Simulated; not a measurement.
**BW: band structure with r2SCAN**

Crystal: BW.

```
CELL_PARAMETERS angstrom
1.58091 -4.24112 0.00000
1.58091 4.24112 0.00000
0.00000 0.00000 3.09513
ATOMIC_POSITIONS crystal
W 0.14461 0.85539 0.25000
W 0.85539 0.14461 0.75000
B 0.43898 0.56102 0.25000
B 0.56102 0.43898 0.75000
```

The cell comes from a database or a generator and needn't be the stable form of this composition.

* Program: an electronic-structure code
* Task: band structure
* Functional: r2SCAN
* Potentials or basis: built-in PAW
* Cutoff: 500 eV (not typed: the program's choice for these potentials)
* k mesh: 9 × 9 × 9
* Occupations: fermi-dirac, width 0.05 eV
* Spin: no spin polarisation
* Path: [["G", "X", "S", "R", "A", "Z", "G", "Y", "X1", "A1", "T", "Y"], ["Z", "T"]]
* Points for each segment of the path: 14

The pressure is -1.1 GPa, the largest force is 0.025 eV/Å and the band gap on the k mesh is none (metal or under the smearing width).

Forces in eV/Å, atoms in the order of the input:
```
W    0.000  0.004  0.000
W    0.000 -0.004  0.000
B    0.000  0.025  0.000
B    0.000 -0.025  0.000
```

Stress tensor (GPa, compression positive):
```
-1.11  0.00  0.00
 0.00 -1.26  0.00
 0.00  0.00 -0.92
```

Levels at the corners of the path, in eV from the Fermi level:
```
point  band 14  band 15  band 16  band 17  band 18  band 19  band 20  band 21
    Γ    -4.81    -2.95    -1.43    -0.80    -0.07     1.12     1.28     2.28
    X    -4.30    -2.67    -2.66    -1.66    -0.76     1.51     2.48     2.52
    S    -4.66    -3.32    -2.66    -0.70    -0.12     1.39     1.63     2.59
    R    -5.57    -3.48    -3.48     2.40     2.40     2.94     2.94     5.83
    A    -5.40    -3.30    -3.30     1.68     1.68     2.83     2.83     5.52
    Z    -5.50    -4.10    -4.10     2.18     2.18     2.58     2.58     3.51
    Γ    -4.81    -2.95    -1.43    -0.80    -0.07     1.12     1.28     2.28
    Y    -5.01    -3.79    -0.76    -0.29     0.86     0.89     2.07     2.13
   X1    -4.30    -2.67    -2.66    -1.66    -0.76     1.51     2.48     2.52
   A1    -5.40    -3.30    -3.30     1.68     1.68     2.83     2.83     5.52
    T    -4.22    -3.46    -3.46    -1.28    -1.28    -0.01    -0.01     2.71
    Y    -5.01    -3.79    -0.76    -0.29     0.86     0.89     2.07     2.13
    Z    -5.50    -4.10    -4.10     2.18     2.18     2.58     2.58     3.51
    T    -4.22    -3.46    -3.46    -1.28    -1.28    -0.01    -0.01     2.71
```

Run time: 14 s on 2 threads of Intel(R) Xeon(R) Processor @ 2.70GHz, on a shared host, peak memory 0.59 GiB.

Caveat: spin-orbit coupling is left out, which moves the levels of the heavy elements; the PAW data sets come from PBE, with cores solved anew for the run's functional, which leaves a small shift of forces and pressure.
